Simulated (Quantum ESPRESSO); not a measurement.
A calculation with Quantum ESPRESSO 7.5 of CuS (ASE script, structure typed inline):

The input run.py:

```python
import numpy as np
from ase.calculators.espresso import Espresso, EspressoProfile
from ase import Atoms

atoms = Atoms(['Cu', 'S'],
              cell=[[3.6230013332, 0.0, 0.0], [-1.8115006666, 3.1376111925, 0.0], [0.0, 0.0, 5.320356]],
              scaled_positions=[[0.3333333333, 0.6666666667, 0.984214], [0.6666666667, 0.3333333333, 0.891646]],
              pbc=True)

input_data = {
    'control': {'calculation': 'scf', 'prefix': 'pwscf', 'outdir': './tmp', 'tprnfor': True, 'tstress': True, 'disk_io': 'nowf'},
    'system': {'ecutwfc': 55.0, 'ecutrho': 440.0, 'nbnd': 15, 'occupations': 'smearing', 'smearing': 'fd', 'degauss': 0.00367493},
    'electrons': {'conv_thr': 4e-10, 'electron_maxstep': 120, 'mixing_beta': 0.5},
}
pseudopotentials = {'S': 's_pbe_v1.4.uspp.F.UPF', 'Cu': 'Cu.paw.z_11.ld1.psl.v1.0.0-low.upf'}
profile = EspressoProfile(command='pw.x', pseudo_dir='pseudo')
dft = Espresso(profile=profile, input_data=input_data, pseudopotentials=pseudopotentials, kpts=(9, 9, 5), koffset=(0, 0, 0))
atoms.calc = dft

print(f'energy {atoms.get_potential_energy():.8f} eV')
print('forces (eV/A)')
print(np.round(atoms.get_forces(), 6))
print('stress (eV/A^3, Voigt)')
print(np.round(atoms.get_stress(), 8))
print(f'Fermi level {dft.get_fermi_level():.4f} eV')
```

Potentials or basis: SSSP 1.3 efficiency PBE.

Command:

```bash
$ OMP_NUM_THREADS=1 python run.py
```

Measurements of this composition are mostly on another form, of space group No. 194.

Write the same calculation in another form: native input, structure typed inline.

As run:

Contents of pw.in:

```
&CONTROL
  calculation = 'scf'
  prefix = 'pwscf'
  outdir = './tmp'
  pseudo_dir = './pseudo'
  tprnfor = .true.
  tstress = .true.
  disk_io = 'low'
/
&SYSTEM
  ibrav = 0
  nat = 2
  ntyp = 2
  ecutwfc = 55
  ecutrho = 440
  nbnd = 15
  occupations = 'smearing'
  smearing = 'fd'
  degauss = 0.00367493
/
&ELECTRONS
  conv_thr = 4d-10
  electron_maxstep = 120
  mixing_beta = 0.5
/
ATOMIC_SPECIES
Cu    63.5460 Cu.paw.z_11.ld1.psl.v1.0.0-low.upf
S     32.0600 s_pbe_v1.4.uspp.F.UPF
CELL_PARAMETERS angstrom
   3.6230013332    0.0000000000    0.0000000000
  -1.8115006666    3.1376111925    0.0000000000
   0.0000000000    0.0000000000    5.3203560000
ATOMIC_POSITIONS crystal
Cu     0.3333333333    0.6666666667    0.9842140000
S      0.6666666667    0.3333333333    0.8916460000
K_POINTS automatic
9 9 5 0 0 0
```

pp_density.in

```
&INPUTPP
  prefix = 'pwscf'
  outdir = './tmp'
  filplot = 'density.dat'
  plot_num = 0
/
&PLOT
  nfile = 1
  filepp(1) = 'density.dat'
  iflag = 3
  output_format = 6
  fileout = 'density.cube'
/
```

The input pp_potential.in:

```
&INPUTPP
  prefix = 'pwscf'
  outdir = './tmp'
  filplot = 'potential.dat'
  plot_num = 11
/
&PLOT
  nfile = 1
  filepp(1) = 'potential.dat'
  iflag = 3
  output_format = 6
  fileout = 'potential.cube'
/
```

Potentials or basis: SSSP 1.3 efficiency PBE.

Launch:

```bash
$ OMP_NUM_THREADS=1 pw.x -in pw.in > pw.out
$ OMP_NUM_THREADS=1 pp.x -in pp_density.in > pp_density.out
$ OMP_NUM_THREADS=1 pp.x -in pp_potential.in > pp_potential.out
```

Both were run:

|  | ASE script, structure typed inline | native input, structure typed inline |
| --- | --- | --- |
| Pressure | 1.5 GPa | 1.5 GPa |
| Largest force | 0.040 eV/Å | 0.040 eV/Å |
| Band gap on the k mesh | none (metal or under the smearing width) | none (metal or under the smearing width) |

Keys that steer only the numerical path or the files written may differ.

Caveat: this functional lacks dispersion, which binds the layers, so the pressure and a relaxed spacing across them are unreliable; the run has no spin polarisation.

Timing: of two timed runs behind this (PBE single point; inputs of 2 atoms), the shorter took 50 s of wall time and the longer 52 s, on one thread of Arm Neoverse V1. The hosts were shared, so the times are rough.
